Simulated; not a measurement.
Write the native input for the program that does the following.

* Task: relaxation of cell and atoms
* Functional: PBEsol
* Potentials or basis: all-electron LAPW, scalar-relativistic
* Basis error allowed: 0.002 eV/atom
* k mesh: 9 × 9 × 5
* Occupations: fermi-dirac, width 0.05 eV
* Spin: no spin polarisation

CuO:

```
CELL_PARAMETERS angstrom
2.87950 0.00000 0.00000
0.03907 2.87928 0.00000
0.01750 0.01724 5.17634
ATOMIC_POSITIONS crystal
Cu 0.00000 0.50000 0.00000
Cu 0.50000 0.00000 0.50000
O 0.99842 0.00167 0.74989
O 0.00158 0.99833 0.25011
```

The cell comes from a database or a generator and needn't be the stable form of this composition.

One way to write it, as run:

input.yaml

```yaml
crystal:
  lattice:
    - [2.8795009639, 0.0, 0.0]
    - [0.039072758, 2.8792794796, 0.0]
    - [0.0174953863, 0.0172449008, 5.1763391994]
  atoms:
    - { symbol: Cu, position: [0.0, 0.5, 0.0] }
    - { symbol: Cu, position: [0.5, 0.0, 0.5] }
    - { symbol: O, position: [0.99842397, 0.00167178, 0.7498871] }
    - { symbol: O, position: [0.00157603, 0.99832822, 0.2501129] }
kpoints:
  mp_grid: { grid: [9, 9, 5] }
scf:
  occupations: { method: fermi_dirac, width: 0.05 }
hamiltonian:
  xc: pbesol
  pseudopotentials: { kind: all_electron, lapw: { basis_error: 0.002 } }
output:
  forces: true
  stress: true
relax:
  f_tol: 0.02
  max_steps: 60
  cell: {}
```

Potentials or basis: all-electron LAPW, scalar-relativistic.

Run with:

```bash
$ dft run input.yaml --threads 2 --pin off --max-ram 8192MiB --backend cpu --events-out ev --progress --plain --runs-dir out
```

It gave:

The relaxed volume is 10.67 Å³/atom. The relaxed cell is a = 2.895 Å, b = 2.895 Å, c = 5.090 Å, α = 89.96°, β = 89.96°, γ = 89.97° and the space group after relaxing (to 0.05 Å) is P4_2/mmc (No. 131). The energy gained by relaxing is 2.4 meV/atom. The ionic steps are 7 and the pressure after relaxing is 0.0 GPa.

Caveat: the run has no spin polarisation.

It took 4.9 min on 2 threads of Arm Neoverse V2 (shared host), peak memory 1.3 GiB.
